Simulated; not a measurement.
Method: DFT PBE, scalar-relativistic, plane waves, PAW. Cutoff 420 eV, Γ-centred meshes of about 0.25 Å⁻¹ or finer for metals and 0.3 Å⁻¹ for insulators (2π included), Gaussian smearing. No spin polarisation.

All energies are static (0 K, no zero-point motion).

Compare these two cells of TaSi₂, each relaxed at this level.

A.

```xyz
6
Lattice="0.0000 4.2686 4.3304 2.3997 0.0000 4.3304 2.3997 4.2686 0.0000" Properties=species:S:1:pos:R:3 pbc="T T T"
Ta    2.3997    4.2686    4.3304
Ta    3.5996    6.4029    6.4956
Si    2.3997    7.2526    4.3304
Si    1.1999    3.4188    2.1652
Si    1.1999    0.8498    2.1652
Si    2.3997    1.2845    4.3304
```

B.

```xyz
9
Lattice="4.8061 0.0000 0.0000 -2.4030 4.1622 0.0000 0.0000 0.0000 6.5974" Properties=species:S:1:pos:R:3 pbc="T T T"
Ta    2.4030    0.0000    3.2987
Ta   -1.2015    2.0811    1.0996
Ta    1.2015    2.0811    5.4978
Si    0.0000    1.3229    3.2987
Si    1.1456    0.6614    1.0996
Si    3.6604    0.6614    5.4978
Si    2.4030    2.8393    3.2987
Si    1.2574    3.5007    1.0996
Si   -1.2574    3.5007    5.4978
```

Question: Which is lower in energy, and by how much?

Answer: B is lower, by 30 meV/atom. A has space group Fddd (No. 70), 14.8 Å³/atom and no gap on its mesh; B has space group P6_222 (No. 180), 14.7 Å³/atom and no gap. Counting Si atoms around Ta (those within 1.25 times the shortest such distance or 1.15 times the sum of covalent radii; a plus sign parts nearer from farther groups), A has Ta 8+2 and B has Ta 10. A holds Si–Si bonds in all directions (shortest 2.51 Å); in B the shortest Si–Si distance is 2.57 Å, near bonding range too. In A, around Ta lie 8 Si at 2.62–2.72 Å, 2 Si at 2.98 Å and 4 Ta at 3.27 Å; Si is surrounded by 3 Si at 2.51–2.57 Å, 4 Ta at 2.62–2.72 Å, 2 Si at 2.94 Å, 1 Ta at 2.98 Å and 4 Si at 3.27 Å. In B, Ta has 10 Si at 2.62–2.84 Å and 4 Ta at 3.26 Å; around Si lie 3 Si at 2.57–2.65 Å, 5 Ta at 2.62–2.84 Å, 2 Si at 2.84 Å, 2 Si at 3.18 Å and 2 Si at 3.34 Å. Both come from trial cells of a structure search. B has the structure into which a cell as deposited in COD relaxes.

For metals, differences of a few meV/atom aren't resolved. Spin–orbit coupling, which can matter for Ta, is left out. With atoms moved at random, A and B came back.

The preference for B agrees with experiment: TaSi₂ crystallises in the hexagonal CrSi₂ type, while A is the TiSi₂ type. Both are built from similar close-packed TaSi₂ layers and differ mainly in how these are stacked, which explains the nearly equal volumes and the modest gap of 30 meV/atom. Density therefore hardly decides between them, and neither does the shortest Si–Si contact, which belongs to the less stable A. The clearer difference lies around Ta: B keeps ten Si within 2.62–2.84 Å, whereas A pushes two of them out to 2.98 Å. This suggests that B makes better use of Ta d–Si p bonding across the whole shell. The valence electron count probably matters too, since the disilicides of group 5 favour the CrSi₂ type while TiSi₂, with one electron fewer per metal atom, adopts the structure of A; filling of the hybridised d–p bands shifts the balance between stackings. The comparison doesn't rule out other stackings of the same layers, such as the MoSi₂ type.

Wall-clock times, where recorded: PBE cell relaxation (4 runs, 6 to 9 atoms), 19 to 27 s each on one thread; PBE phonon run, 1.7 min on 3 threads. They ran on AMD EPYC 9R45 (Zen 5). Launch command of the longest: `dft run input.yaml --threads 3 --pin off --max-ram 7680MiB --backend cpu --events-out ev --progress --plain --runs-dir out`. This isn't a like-for-like benchmark. The hosts were shared with other jobs. The program was a development build.
